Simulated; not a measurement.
## SiO2 (I-42d), random displacements

Method: DFT LDA, scalar-relativistic, plane waves, PAW. Cutoff 420 eV, Γ-centred 8×8×8 k-points, Gaussian smearing of 0.05 eV. No spin polarisation. Energies are free energies at this smearing, counted from the undisturbed cell; pressure is positive in compression.

Reference structure (as given, not relaxed at this level; this form isn't the usual structure):

```
Si O
1.0
    -2.37405    2.37405    3.74400
     2.37405   -2.37405    3.74400
     2.37405    2.37405   -3.74400
Si O
2 4
Direct
  0.00000 0.00000 0.00000
  0.75000 0.25000 0.50000
  0.99838 0.62500 0.87338
  0.37500 0.24838 0.37338
  0.75162 0.12500 0.12662
  0.87500 0.00162 0.62662
```

After a displacement of all atoms with no net shift and a strain of the cell, the run gives ΔE = 330.5 meV/atom; stress (xx, yy, zz, yz, xz, xy; compression positive) (-3.23, 6.45, 0.34, 15.44, 6.02, 14.74) GPa; gap on the mesh 5.12 eV.

```csv
atom,Fx (eV/Å),Fy,Fz
Si1,-6.045,-10.400,-8.763
Si2,-0.605,1.078,-2.607
O3,3.765,-0.706,2.323
O4,3.034,10.653,8.620
O5,-2.198,-0.824,1.653
O6,2.048,0.198,-1.227
```

Problem. Which displacements (Å, in the unstrained cell) and strain were applied?

Solution.
```tsv
atom	ux	uy	uz
Si1	0.08	0.07	0.06
Si2	0.03	-0.05	0.02
O3	-0.04	0.03	-0.09
O4	-0.04	-0.12	-0.05
O5	0.06	0.09	0.02
O6	-0.08	-0.01	0.04
```
Strain (Voigt, engineering shear): (0.0069, 0.0013, 0.0199, 0.0305, -0.0052, -0.0105).

Cost: 1 run of about 1.6 core-minutes, on Intel Xeon Processor @ 2.50GHz (Skylake/Cascade Lake) (shared hosts).